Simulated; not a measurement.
**V2Pb3O8: Electric field gradients**

The cell is a computed structure from the Materials Project (it need not be an observed phase), taken as it stands.

Space group R-3m:H (No. 166); a = 5.8132, c = 20.2759 Å, γ = 120.00°.

```
site  Wyckoff  site symmetry       x       y       z
   V       6c             3m  0.0000  0.0000  0.5955
 Pb3       6c             3m  0.0000  0.0000  0.7991
 Pb5       3a            -3m  0.0000  0.0000  0.0000
  O6       6c             3m  0.0000  0.0000  0.6804
  O8      18h             .m  0.1647  0.8353  0.5672
```

One atom of each set is listed; the run and its k-mesh use a cell of 13 atoms with edges of 7.55, 7.55, 7.55 Å.

All values are calculated (DFT, PBE, plane waves and PAW (field gradients read without the response of the frozen cores, which leaves them typically 4 to 6 % off), scalar-relativistic, 420 eV cutoff, Γ-centred 4×4×4 k-points, Fermi–Dirac smearing 0.02 eV), not measured.

V_zz is the principal component of the electric field gradient with the largest magnitude, η = (V_xx − V_yy)/V_zz and C_Q = eQV_zz/h.

⁵¹V: I = 7/2, Q = -52.00 mb; 17O: I = 5/2, Q = -25.58 mb. Quadrupole moments are those of Pyykkö's year-2017 table.

```json
{"site": "V", "atoms": "2", "first shell": "4 O at 1.72–1.75 Å", "V_xx, V_yy, V_zz (10²¹ V/m²)": "0.14, 0.14, -0.27", "η": "0.00", "C_Q (MHz)": "0.342"}
{"site": "Pb3", "atoms": "2", "first shell": "10 O at 2.41–2.98 Å", "V_xx, V_yy, V_zz (10²¹ V/m²)": "9.77, 9.77, -19.54", "η": "0.00", "C_Q (MHz)": "–"}
{"site": "Pb5", "atoms": "1", "first shell": "6 O at 2.64 Å", "V_xx, V_yy, V_zz (10²¹ V/m²)": "10.58, 10.58, -21.2", "η": "0.00", "C_Q (MHz)": "–"}
{"site": "O6", "atoms": "2", "first shell": "1 V at 1.72 Å; also 1 Pb at 2.41 Å", "V_xx, V_yy, V_zz (10²¹ V/m²)": "-1.51, -1.51, 3.01", "η": "0.00", "C_Q (MHz)": "-1.86"}
{"site": "O8", "atoms": "6", "first shell": "1 V at 1.75 Å; also 4 Pb at 2.64–2.98 Å", "V_xx, V_yy, V_zz (10²¹ V/m²)": "0.25, 1.28, -1.53", "η": "0.68", "C_Q (MHz)": "0.945"}
```

An axis of threefold or higher order runs through V, Pb3, Pb5 and O6, so V_zz lies along it and η is zero.

Pb has no stable isotope with a ground-state quadrupole moment in the table, so no C_Q is given.

The largest force is 0.9 eV/Å, so the atoms aren't at the calculated equilibrium and relaxing them would move these values. Spin–orbit coupling is left out, which by the program's warning shifts gradients at and beside heavy atoms such as Pb by some per cent, and by up to a factor of two.

The run behind this (13 atoms in its input) needed 13 s (wall time) on one thread of Arm Neoverse V2. Command: `dft run input.yaml --threads 1 --pin off --max-ram 2560MiB --backend cpu --events-out ev --progress --plain --runs-dir out`. The host was shared with other jobs. The program was a development build.
